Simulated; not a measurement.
# Calculated electrostatic potentials at the O nuclei for ThCdMo₃O₁₂

Cell: a COD entry, its atoms then relaxed with PBE in this cell.

Space group P6_3/m (No. 176); a = 9.8030, c = 6.3500 Å, γ = 120.00°.

```
site  Wyckoff  site symmetry       x       y       z
  Th       2c           -6..  0.3333  0.6667  0.2500
  Cd       2b           -3..  0.0000  0.0000  0.0000
  Mo       6h            m..  0.3887  0.2914  0.2500
 O11      12i              1  0.4668  0.2498  0.4756
 O23       6h            m..  0.4454  0.4921  0.2500
 O29       6h            m..  0.1772  0.1645  0.2500
```

One atom of each set is listed.

Computed with an electronic-structure code: DFT, PBE, plane waves and PAW, scalar-relativistic, 420 eV cutoff, Γ-centred 3×3×4 k-points, Fermi–Dirac smearing 0.02 eV.

The potential at a nucleus is that of all electrons and the other nuclei. A higher potential binds the core electrons more strongly, so differences between sites of one element are the initial-state part of core-level shifts.

Question: Rank the O sites by the potential at the nucleus, lowest first, and give each against the lowest.
A. O29: 1 Mo at 1.81 Å, 2 Cd at 2.31 Å
B. O23: 1 Mo at 1.76 Å; also 1 Th at 2.45 Å
C. O11: 1 Mo at 1.77 Å; also 1 Th at 2.44 Å

Answer: B (0.00 V), C (0.11 V), A (0.42 V).

Timing: a run of the calculation behind this (34 atoms in its input) took 6.6 min of wall time on one thread of Arm Neoverse V1. Launch command: `dft run input.yaml --threads 1 --pin off --max-ram 3072MiB --backend cpu --events-out ev --progress --plain --runs-dir out`. The host was shared, so the time is rough. The program was a development build.
